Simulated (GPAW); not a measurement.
# AlN (F-43m) in GPAW: notebook

The runs below take AlN through relaxation of cell and atoms, with PBEsol+D3(BJ)+ATM, PBEsol+D4.

All numbers are computed with GPAW 26.7.0; they aren't measurements. Logs are shortened: lines on timing, memory, paths and dates and some standing lists are left out, and cuts for length are marked. The log counts tension as positive stress, the text compression.

## 1. Starting point

It takes space group F-43m (No. 216, cubic). Conventional cell: a = 4.368 Å, b = 4.368 Å, c = 4.368 Å, α = 90.00°, β = 90.00°, γ = 90.00°. Al (site symmetry -43m) has 4 N at 1.89 Å as nearest neighbours. Around N (site symmetry -43m) lie 4 Al at 1.89 Å.

Measurements of this composition are mostly on another form, of space group No. 186.

## 2. Relaxation of cell and atoms, PBEsol+D3(BJ)+ATM

File run.py:

```python
from ase import Atoms
from ase.calculators.mixing import SumCalculator
from ase.filters import FrechetCellFilter
from ase.io import write
from ase.optimize import BFGS
from dftd3.ase import DFTD3
from gpaw import GPAW, PW, setup_paths

setup_paths.insert(0, '.')

atoms = Atoms(['Al', 'N'],
              cell=[[0.0, 2.1839935596, 2.1839935596],
                    [2.1839935596, 0.0, 2.1839935596],
                    [2.1839935596, 2.1839935596, 0.0]],
              scaled_positions=[[0.0, 0.0, 0.0],
                                [0.25, 0.25, 0.25]],
              pbc=True)

calc = GPAW(mode=PW(800),
            xc='PBEsol',
            kpts={'size': (10, 10, 10), 'gamma': True},
            occupations={'name': 'fermi-dirac', 'width': 0.05},
            nbands=11,
            convergence={'density': 1e-05, 'forces': 0.0001},
            maxiter=150,
            txt='gpaw.txt')
atoms.calc = SumCalculator([calc, DFTD3(damping='d3bj', params_tweaks=dict(method='pbesol', atm=True))])
opt = BFGS(FrechetCellFilter(atoms), trajectory='relax.traj', logfile='-')
done = opt.run(fmax=0.02, steps=60)
calc.write('gs.gpw')
write('result.traj', atoms)
print('Converged:', done)
print('Cell:', atoms.cell.cellpar().round(4))
print('Volume:', round(atoms.get_volume(), 4))
print(atoms.get_scaled_positions().round(5))
```

Potentials or basis: PAW data sets generated in the run's folder for this functional, pw.

Launch:

```console
> gpaw-setup -f PBEsol Al N
> OMP_NUM_THREADS=1 python run.py
```

gpaw.txt:

```text
__  _  _
 | _ |_)|_||  |
 |__||  | ||/\| - 26.7.0

Input parameters:
  mode=PW(ecut=800.0),
  convergence={'density': 1e-05, 'forces': 0.0001},
  kpts=MonkhorstPack(size=(10, 10, 10), gamma=True),
  maxiter=150,
  nbands=11,
  occupations=Occupations(name='fermi-dirac', width=0.05),
  xc=XC(name='PBEsol')

Diagonalizing LCAO Hamiltonian
Converting LCAO to pw mode

           N
       Al

Atoms  # Å, Bohr magnetons
|   | symbol |        x |        y |        z |    initial magnetic moments |
|---|--------|----------|----------|----------|-----------------------------|
| 0 |     Al | 0.000000 | 0.000000 | 0.000000 | ( 0.0000,  0.0000,  0.0000) |
| 1 |      N | 1.091997 | 1.091997 | 1.091997 | ( 0.0000,  0.0000,  0.0000) |

Unit cell  # Å
| periodic |        x |        y |        z |  lengths |    angles |
|----------|----------|----------|----------|----------|-----------|
|      yes | 0.000000 | 2.183994 | 2.183994 | 3.088633 | 60.000000 |
|      yes | 2.183994 | 0.000000 | 2.183994 | 3.088633 | 60.000000 |
|      yes | 2.183994 | 2.183994 | 0.000000 | 3.088633 | 60.000000 |

Number of symmetries: 24
Symmetry operations  # r_c * U_cc + t_c -> r_c
|    | kind |            matrix            |
|----|------|------------------------------|
|  0 |  E   |  1, 0, 0,  0, 1, 0,  0, 0, 1 |
|  1 |  σ   |  1, 0, 0,  0, 0, 1,  0, 1, 0 |
|  2 |  σ   |  1, 0,-1,  0, 1,-1,  0, 0,-1 |
|  3 |  C3  |  1, 0,-1,  0, 0,-1,  0, 1,-1 |
|  4 |  C3  |  1,-1, 0,  0,-1, 1,  0,-1, 0 |
|  5 |  σ   |  1,-1, 0,  0,-1, 0,  0,-1, 1 |
|  6 |  σ   |  0, 1, 0,  1, 0, 0,  0, 0, 1 |
|  7 |  C3  |  0, 1, 0,  0, 0, 1,  1, 0, 0 |
|  8 |  C2  |  0, 1,-1,  1, 0,-1,  0, 0,-1 |
[... 148 lines left out ...]
SCF iterations
|iter     | |      energy | eigst |  dens |force |
|---------|-|-------------|-------|-------|------|
|iter:   1| |  -17.551470 | -0.26 |       |      |
|iter:   2| |  -17.045434 | -2.26 | -0.56 |      |
|iter:   3| |  -15.576008 | -0.95 | -0.61 |      |
|iter:   4| |  -15.577765 | -3.06 | -1.26 |      |
|iter:   5| |  -15.580131 | -3.49 | -1.56 |      |
|iter:   6| |  -15.580171c| -5.80 | -2.80 |      |
|iter:   7| |  -15.580179c| -6.46 | -3.18 |      |
|iter:   8| |  -15.580179c| -7.57c| -4.49 |      |
|iter:   9| |  -15.580179c| -8.54c| -5.09c|      |
|iter:  10| |  -15.580179c| -9.73c| -6.03c|-15.75c|

Converged in 10 steps
Energy contributions relative to reference atoms: (reference = -8066.097817)

Energy contributions:
  Kinetic:          18.327493
  Coulomb:         -16.017763
  Zero:              0.078940
  External:          0.000000
  Xc:              -17.968849
  Entropy:          -0.000000
  Spinorbit:         0.000000
  ----------------------------
  Free energy:     -15.580179
  Extrapolated:    -15.580179
[... 26 lines left out ...]
Stress tensor  # eV/Ang^3
|         x |         y |         z |
[... 35 lines left out ...]
|  2 |  σ   |  1, 0,-1,  0, 1,-1,  0, 0,-1 |
|  3 |  C3  |  1, 0,-1,  0, 0,-1,  0, 1,-1 |
|  4 |  C3  |  1,-1, 0,  0,-1, 1,  0,-1, 0 |
|  5 |  σ   |  1,-1, 0,  0,-1, 0,  0,-1, 1 |
|  6 |  σ   |  0, 1, 0,  1, 0, 0,  0, 0, 1 |
|  7 |  C3  |  0, 1, 0,  0, 0, 1,  1, 0, 0 |
|  8 |  C2  |  0, 1,-1,  1, 0,-1,  0, 0,-1 |
[... 148 lines left out ...]
SCF iterations
|iter     | |      energy | eigst |  dens |force |
|---------|-|-------------|-------|-------|------|
|iter:   1| |  -15.579773 | -4.12 |       |      |
|iter:   2| |  -15.579773 | -6.89 | -2.94 |      |
|iter:   3| |  -15.579803c| -5.69 | -2.98 |      |
|iter:   4| |  -15.579811c| -7.59c| -3.48 |      |
|iter:   5| |  -15.579814c| -7.78c| -3.77 |      |
|iter:   6| |  -15.579814c| -8.84c| -4.90 |      |
|iter:   7| |  -15.579814c| -9.09c| -5.32c|      |
|iter:   8| |  -15.579814c|-10.26c| -6.88c|-15.88c|

Converged in 8 steps
Energy contributions relative to reference atoms: (reference = -8066.097817)

Energy contributions:
  Kinetic:          18.441656
  Coulomb:         -16.107952
  Zero:              0.079012
  External:          0.000000
  Xc:              -17.992529
  Entropy:          -0.000000
  Spinorbit:         0.000000
  ----------------------------
  Free energy:     -15.579814
  Extrapolated:    -15.579814
[... 26 lines left out ...]
Stress tensor  # eV/Ang^3
|         x |         y |         z |
|-----------|-----------|-----------|
| -0.015278 | -0.000000 | -0.000000 |
| -0.000000 | -0.015278 |  0.000000 |
| -0.000000 |  0.000000 | -0.015278 |

Forces  # eV/Ang
|       x |       y |       z |
|---------|---------|---------|
| 0.00000 | 0.00000 | 0.00000 |  # Al   0
| 0.00000 | 0.00000 | 0.00000 |  # N    1

Interpolating wave functions to new cell

           N
       Al

Atoms  # Å, Bohr magnetons
|   | symbol |        x |        y |        z |    initial magnetic moments |
|---|--------|----------|----------|----------|-----------------------------|
| 0 |     Al | 0.000000 | 0.000000 | 0.000000 | ( 0.0000,  0.0000,  0.0000) |
| 1 |      N | 1.090638 | 1.090638 | 1.090638 | ( 0.0000,  0.0000,  0.0000) |

Unit cell  # Å
| periodic |        x |        y |        z |  lengths |    angles |
|----------|----------|----------|----------|----------|-----------|
|      yes | 0.000000 | 2.181275 | 2.181275 | 3.084789 | 60.000000 |
|      yes | 2.181275 | 0.000000 | 2.181275 | 3.084789 | 60.000000 |
|      yes | 2.181275 | 2.181275 | 0.000000 | 3.084789 | 60.000000 |

Number of symmetries: 24
Symmetry operations  # r_c * U_cc + t_c -> r_c
|    | kind |            matrix            |
|----|------|------------------------------|
|  0 |  E   |  1, 0, 0,  0, 1, 0,  0, 0, 1 |
|  1 |  σ   |  1, 0, 0,  0, 0, 1,  0, 1, 0 |
|  2 |  σ   |  1, 0,-1,  0, 1,-1,  0, 0,-1 |
|  3 |  C3  |  1, 0,-1,  0, 0,-1,  0, 1,-1 |
|  4 |  C3  |  1,-1, 0,  0,-1, 1,  0,-1, 0 |
|  5 |  σ   |  1,-1, 0,  0,-1, 0,  0,-1, 1 |
|  6 |  σ   |  0, 1, 0,  1, 0, 0,  0, 0, 1 |
|  7 |  C3  |  0, 1, 0,  0, 0, 1,  1, 0, 0 |
|  8 |  C2  |  0, 1,-1,  1, 0,-1,  0, 0,-1 |
[... 148 lines left out ...]
SCF iterations
|iter     | |      energy | eigst |  dens |force |
|---------|-|-------------|-------|-------|------|
|iter:   1| |  -15.578642 | -3.36 |       |      |
|iter:   2| |  -15.578608 | -6.11 | -2.68 |      |
|iter:   3| |  -15.578536c| -4.96 | -2.73 |      |
|iter:   4| |  -15.578544c| -7.04 | -3.37 |      |
|iter:   5| |  -15.578547c| -7.12 | -3.67 |      |
|iter:   6| |  -15.578547c| -8.22c| -4.77 |      |
|iter:   7| |  -15.578547c| -8.55c| -5.21c|      |
|iter:   8| |  -15.578547c| -9.68c| -6.64c|-15.95c|

Converged in 8 steps
Energy contributions relative to reference atoms: (reference = -8066.097817)

Energy contributions:
  Kinetic:          18.714176
  Coulomb:         -16.322058
  Zero:              0.078719
  External:          0.000000
  Xc:              -18.049384
  Entropy:          -0.000000
  Spinorbit:         0.000000
  ----------------------------
  Free energy:     -15.578547
  Extrapolated:    -15.578547
[... 26 lines left out ...]
Stress tensor  # eV/Ang^3
|         x |         y |         z |
|-----------|-----------|-----------|
| -0.018768 | -0.000000 |  0.000000 |
| -0.000000 | -0.018768 |  0.000000 |
|  0.000000 |  0.000000 | -0.018768 |

Forces  # eV/Ang
|        x |        y |        z |
|----------|----------|----------|
| -0.00000 | -0.00000 | -0.00000 |  # Al   0
|  0.00000 |  0.00000 | -0.00000 |  # N    1

# Writing to gs.gpw (mode='')
```

It took 33 s on 1 thread of Arm Neoverse V2, shared host; peak memory 0.19 GiB.

Results:

| Item | Value |
| --- | --- |
| Free energy | -15.9971 eV |
| Relaxed volume | 10.38 Å³/atom |
| Relaxed cell | a = 3.085 Å, b = 3.085 Å, c = 3.085 Å, α = 60.00°, β = 60.00°, γ = 60.00° |
| Space group after relaxing (to 0.05 Å) | F-43m (No. 216) |
| Energy gained by relaxing | -0.1 meV/atom |
| Ionic steps | 3 |
| Pressure after relaxing | 0.0 GPa |
| Band gap on the k mesh | 3.18 eV, indirect (least direct gap 4.18 eV) |
| Dispersion energy per atom | -0.209 eV |

The path:
| step | energy change (eV) | largest force (eV/Å) | pressure (GPa) | volume (Å³) |
| --- | --- | --- | --- | --- |
| 1 | 0.0000 | 0.0000 | -0.79 | 20.83 |
| 2 | -0.0001 | 0.0000 | -0.56 | 20.81 |
| 3 | 0.0002 | 0.0000 | -0.01 | 20.76 |

Final structure:
```
Al N
1.0
     0.00000    2.18128    2.18128
     2.18128    0.00000    2.18128
     2.18128    2.18128    0.00000
Al N
1 1
Direct
  0.00000 0.00000 0.00000
  0.25000 0.25000 0.25000
```

Caveat: the real-space grid changes only in steps as the cell moves.

## 3. Relaxation of cell and atoms, PBEsol+D4

run.py, as its differences from that of step 2:

```diff
@@ -5,3 +5,3 @@
 from ase.optimize import BFGS
-from dftd3.ase import DFTD3
+from dftd4.ase import DFTD4
 from gpaw import GPAW, PW, setup_paths
@@ -26,3 +26,3 @@
             txt='gpaw.txt')
-atoms.calc = SumCalculator([calc, DFTD3(damping='d3bj', params_tweaks=dict(method='pbesol', atm=True))])
+atoms.calc = SumCalculator([calc, DFTD4(method='pbesol')])
 opt = BFGS(FrechetCellFilter(atoms), trajectory='relax.traj', logfile='-')
```

Potentials or basis: PAW data sets generated in the run's folder for this functional, pw.

Launch:

```console
> gpaw-setup -f PBEsol Al N
> OMP_NUM_THREADS=1 python run.py
```

It took 44 s on 1 thread of Arm Neoverse V2, shared host; peak memory 0.21 GiB.

It converged, with:

```
Free energy                            : -15.9285 eV
Relaxed volume                         : 10.41 Å³/atom
Relaxed cell                           : a = 3.088 Å, b = 3.088 Å, c = 3.088 Å, α = 60.00°, β = 60.00°, γ = 60.00°
Space group after relaxing (to 0.05 Å) : F-43m (No. 216)
Energy gained by relaxing              : 0.0 meV/atom
Ionic steps                            : 2
Pressure after relaxing                : -0.3 GPa
Band gap on the k mesh                 : 3.18 eV, indirect (least direct gap 4.15 eV)
Dispersion energy per atom             : -0.174 eV
```

Final structure:
```xyz
2
Lattice="0.0000 2.1836 2.1836 2.1836 0.0000 2.1836 2.1836 2.1836 0.0000" Properties=species:S:1:pos:R:3 pbc="T T T"
Al    0.0000    0.0000    0.0000
N     1.0918    1.0918    1.0918
```

Levels at points of the mesh, in eV from the valence-band top:
| k point | band 1 | band 2 | band 3 | band 4 | band 5 | band 6 | band 7 |
| --- | --- | --- | --- | --- | --- | --- | --- |
| (0.00, 0.00, 0.00) | -14.97 | 0.00 | 0.00 | 0.00 | 4.15 | 12.46 | 12.46 |
| (0.50, 0.00, 0.00) | -12.88 | -5.93 | -0.49 | -0.49 | 7.29 | 9.78 | 11.03 |
| (0.50, 0.50, 0.00) | -12.23 | -4.96 | -1.80 | -1.80 | 3.18 | 8.48 | 13.88 |
| (0.50, 0.50, 0.50) | -12.88 | -5.93 | -0.49 | -0.49 | 7.29 | 9.78 | 11.03 |

Caveat: the real-space grid changes only in steps as the cell moves. Expect the measured gap to be larger: semilocal functionals such as PBEsol lack the derivative discontinuity.
